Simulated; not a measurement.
## In2Pt: frozen-core PAW against all-electron methods

```
In Pt
1.0
     0.00000    3.18200    3.18200
     3.18200    0.00000    3.18200
     3.18200    3.18200    0.00000
In Pt
2 1
Direct
  0.25000 0.25000 0.25000
  0.75000 0.75000 0.75000
  0.00000 0.00000 0.00000
```

Atoms are numbered in the order listed.

The geometry is COD entry 9009697, unchecked; take it as a test cell.

Spin–orbit coupling is left out, though it moves levels of the heavy atoms by tenths of an eV or more.

Methods: DFT, PBE, PAW with the program's default frozen-core files, scalar-relativistic; DFT, PBE, all-electron PAW with datasets made for the crystal, scalar-relativistic; DFT, PBE, all-electron LAPW, scalar-relativistic.

For PAW: a Γ-centred 11×11×11 k mesh, Fermi–Dirac smearing of 0.03 eV, cutoff 420 eV, no spin polarisation. The crystal-made all-electron datasets (AE datasets) take a cutoff of 260 eV at this cell. LAPW targets a basis error of 1 meV/atom. The runs share mesh, smearing and spin set-up. Plane-wave (PAW) pressures include the program's estimate of the Pulay term.

Stress and pressure are positive in compression.

Levels count from the Fermi level.

| quantity | PAW | AE datasets | LAPW |
| --- | --- | --- | --- |
| pressure (GPa) | 5.63 | 5.64 | 5.64 |
| highest filled level at Γ (eV) | -2.829 | -2.829 | -2.829 |
| lowest empty level at Γ (eV) | 1.106 | 1.105 | 1.105 |
| highest filled level at X (eV) | -1.511 | -1.511 | -1.511 |
| lowest empty level at X (eV) | 1.614 | 1.614 | 1.614 |
| highest filled level at L (eV) | -2.823 | -2.823 | -2.823 |
| lowest empty level at L (eV) | 1.519 | 1.519 | 1.519 |

Cost: 3 timed runs behind this (inputs of 3 atoms) took 26 to 63 s of wall time each, on one thread (processor not recorded). The program was a development build.
